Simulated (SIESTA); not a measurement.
TaRu under changes of volume

One of the cells (15.794 Å³/atom); the others are scaled copies at fixed shape and fractional positions:

```
Ta Ru
1.0
     3.05300    0.00000    0.00000
     0.00000    3.05300    0.00000
     0.00000    0.00000    3.38900
Ta Ru
1 1
Cartesian
  1.5265 1.5265 1.6945
  0.0000 0.0000 0.0000
```

- Program: SIESTA 5.4.2
- Functional: LDA
- Potentials or basis: PseudoDojo 0.4 standard (LDA files)
- Basis: DZP (energy shift 0.003 Ry; two zetas on semicore shells)
- Grid cutoff: 800 Ry
- Energy shift: 0.003 Ry
- k mesh: 9 × 9 × 8
- Occupations: fermi-dirac, width 0.05 eV
- Spin: no spin polarisation

```csv
volume (Å³/atom),energy over the lowest point (meV/atom),pressure (GPa)
14.846,10.18,8.5
15.162,0.00,1.9
15.478,2.32,-4.1
15.794,15.68,-9.4
16.110,?,?
16.426,71.46,-18.5
16.742,111.86,-22.4
```

Question: What does the run at 16.110 Å³/atom give?

Answer: Energy over the lowest point 39.06 meV/atom; pressure -14.2 GPa.

Worked out: A Birch-Murnaghan fit of order 3 (a polynomial in V^(-2/3)) to the other rows has its minimum at 15.26 Å³/atom with B0 = V·E''(V) = 294 GPa and B' = 4.3 at fixed shape and positions, which overstates the stiffness. It gives 39.10 meV/atom at 16.110 Å³/atom, against the run's 39.06, and -dE/dV = -14.2 GPa, against -14.2.

Energies are extrapolated to zero smearing.

Caveats: short orbitals over semicore shells can move pressures by several GPa; the basis of atomic orbitals isn't converged, which shifts pressures, moduli and gaps.

Timing: 7 timed runs behind this (LDA single point; inputs of 2 atoms) took 99 s to 2 min of wall time each (median 1.7 min), on one thread of AMD EPYC 7R43 (Zen 3). Launch command of the longest: `siesta < TaRu.fdf > TaRu.out 2>&1`. The hosts were shared with other jobs, which can slow a run.
